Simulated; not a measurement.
**YRh under compression and expansion**

```
Y Rh
1.0
     3.40700    0.00000    0.00000
     0.00000    3.40700    0.00000
     0.00000    0.00000    3.40700
Y Rh
1 1
Direct
  0.50000 0.50000 0.50000
  0.00000 0.00000 0.00000
```

The cell is COD entry 2310893, as deposited and not checked against the literature; nothing was relaxed.

All numbers are computed: DFT, PBEsol, all-electron LAPW, scalar-relativistic; DFT, PBEsol, PAW with the program's default frozen-core files, scalar-relativistic.

For LAPW: a Γ-centred 11×11×11 k mesh, Fermi–Dirac smearing of 0.05 eV, basis error target 1 meV/atom, no spin polarisation. PAW takes a cutoff of 420 eV at this cell (files made with PBE, cores remade for this functional). The runs share mesh, smearing and spin set-up. Plane-wave (PAW) pressures include the program's estimate of the Pulay term.

The cell above is scaled evenly, with fractional coordinates and shape held.

```json
{"V/V(cell)": "0.9400", "V (Å³/atom)": "18.587", "P, LAPW (GPa)": "5.43", "P, PAW (GPa)": "5.43", "free energy over the lowest listed, PAW (meV/atom)": "12.6"}
{"V/V(cell)": "0.9600", "V (Å³/atom)": "18.983", "P, LAPW (GPa)": "2.51", "P, PAW (GPa)": "2.51", "free energy over the lowest listed, PAW (meV/atom)": "2.9"}
{"V/V(cell)": "0.9800", "V (Å³/atom)": "19.378", "P, LAPW (GPa)": "-0.11", "P, PAW (GPa)": "-0.11", "free energy over the lowest listed, PAW (meV/atom)": "0.0"}
{"V/V(cell)": "0.9900", "V (Å³/atom)": "19.576", "P, LAPW (GPa)": "-1.31", "P, PAW (GPa)": "-1.31", "free energy over the lowest listed, PAW (meV/atom)": "0.9"}
{"V/V(cell)": "1.0000", "V (Å³/atom)": "19.774", "P, LAPW (GPa)": "-2.46", "P, PAW (GPa)": "-2.46", "free energy over the lowest listed, PAW (meV/atom)": "3.2"}
{"V/V(cell)": "1.0100", "V (Å³/atom)": "19.971", "P, LAPW (GPa)": "-3.54", "P, PAW (GPa)": "-3.54", "free energy over the lowest listed, PAW (meV/atom)": "6.9"}
{"V/V(cell)": "1.0200", "V (Å³/atom)": "20.169", "P, LAPW (GPa)": "-4.56", "P, PAW (GPa)": "-4.56", "free energy over the lowest listed, PAW (meV/atom)": "11.9"}
{"V/V(cell)": "1.0400", "V (Å³/atom)": "20.565", "P, LAPW (GPa)": "-6.45", "P, PAW (GPa)": "-6.45", "free energy over the lowest listed, PAW (meV/atom)": "25.5"}
{"V/V(cell)": "1.0600", "V (Å³/atom)": "20.960", "P, LAPW (GPa)": "-8.14", "P, PAW (GPa)": "-8.14", "free energy over the lowest listed, PAW (meV/atom)": "43.6"}
```

Question: What do Birch–Murnaghan fits to the pressures give?

Answer: LAPW: V0 = 19.36 Å³/atom, B0 = 122 GPa, B0′ = 4.3; PAW: V0 = 19.36 Å³/atom, B0 = 122 GPa, B0′ = 4.4.

PAW's V0 lies 0.00 % from the all-electron value and its B0 0.0 %. Symmetry fixes shape and coordinates here, so this is the relaxed modulus.

Time and hardware: 18 timed runs behind this (inputs of 2 atoms) took 3.3 to 18 s of wall time each (median 16 s), on one thread of Arm Neoverse V2 or Intel Xeon 6975P-C (Granite Rapids). Launch command: `dft run input.yaml --threads 1 --pin off --max-ram 3072MiB --backend cpu --events-out ev --progress --plain --runs-dir out`. The hosts were shared, so the times are rough. The program was a development build.
